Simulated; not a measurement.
Polymorphs and borrowed structures of LaAlH6

LaAlH6 was placed in 3 structures, taken from a database of computed structures, borrowed from other compounds or built from prototypes, and relaxed with PBEsol and then r2SCAN+rVV10, symmetry kept. Energies are static, from a final single point; gaps are the least over its mesh and special points. Computed values for non-magnetic cells; some structures come from databases, others from prototypes and may be hypothetical.

```tsv
start	ends in	volume (Å³/atom)	energy, r2SCAN+rVV10 (meV/atom)	gap, r2SCAN+rVV10 (eV)	shaken (PBEsol)
TiAlNi6 type (No. 123)	P4/mmm	8.52	589	metal	falls 422 meV
MgZrF6 type (No. 225)	Fm-3m	15.81	311	2.26	falls 331 meV
database cell R-3m (8 atoms)	R-3m	9.57	0	2.95	falls 4 meV
```
Energies count from the lowest cell; the last column tells what a randomly displaced small cell does when relaxed without symmetry, which tests only the distortions that fit it.

Of the symmetric cells the lowest is the one started from database cell R-3m (8 atoms), which ends in R-3m (No. 166), 311 meV an atom below the next (MgZrF6 type (No. 225)). With PBEsol some shaken cells land within 15 meV an atom of the lowest symmetric one. Other structures, not tried here, could lie lower.

The cells shaken are PBEsol's, whose volumes can differ from those tabled by ten per cent. The falls are PBEsol's, in meV an atom on the shaken cell's own mesh; a cell that falls isn't a minimum, and its place in the table may change once it distorts.

The cells in order of energy (the first three):
- database cell R-3m (8 atoms): R-3m, 9.57 Å³ an atom. La is surrounded by 12 H at 2.42–2.44 Å; Al is surrounded by 6 H at 1.72 Å; H is surrounded by 1 Al at 1.72 Å and 2 La at 2.42–2.44 Å.
- MgZrF6 type (No. 225): Fm-3m, 15.81 Å³ an atom. La is surrounded by 6 H at 2.27 Å; Al is surrounded by 6 H at 1.72 Å; H is surrounded by 1 Al at 1.72 Å and 1 La at 2.27 Å.
- TiAlNi6 type (No. 123): P4/mmm, 8.52 Å³ an atom. La has 12 H at 2.35–2.51 Å; Al has 8 H at 2.05 Å; H has 4 La at 2.35 Å; H has 2 Al at 2.05 Å and 2 La at 2.51 Å.

The lowest symmetric cell:
```yaml
crystal:
  lattice:
    - [3.24733, 1.87485, 2.09596]
    - [-3.24733, 1.87485, 2.09596]
    - [0.00000, -3.74969, 2.09596]
  atoms:
    - { symbol: La, position: [0.50000, 0.50000, 0.50000] }
    - { symbol: Al, position: [0.00000, 0.00000, 0.00000] }
    - { symbol: H, position: [0.93880, 0.29228, 0.29228] }
    - { symbol: H, position: [0.29228, 0.93880, 0.29228] }
    - { symbol: H, position: [0.29228, 0.29228, 0.93880] }
    - { symbol: H, position: [0.06120, 0.70772, 0.70772] }
    - { symbol: H, position: [0.70772, 0.06120, 0.70772] }
    - { symbol: H, position: [0.70772, 0.70772, 0.06120] }
```

Spin-orbit coupling is left out.

Wall times with 8 atoms in the input: r2SCAN+rVV10 single point (3 runs), 5.5 to 15 s each; PBEsol relaxation (6 runs), 5.9 s to 3.3 min each; r2SCAN+rVV10 relaxation (3 runs), 19 to 53 s each. They ran on 4 threads of Arm Neoverse V1 or Intel Xeon at 2.5 GHz (Skylake/Cascade Lake). Launch command: `dft run input.yaml --threads 4 --pin off --max-ram 4608MiB --backend cpu --events-out ev --progress --plain --runs-dir out`. This isn't a like-for-like benchmark. The hosts were shared, so the times are rough. The program was a development build.
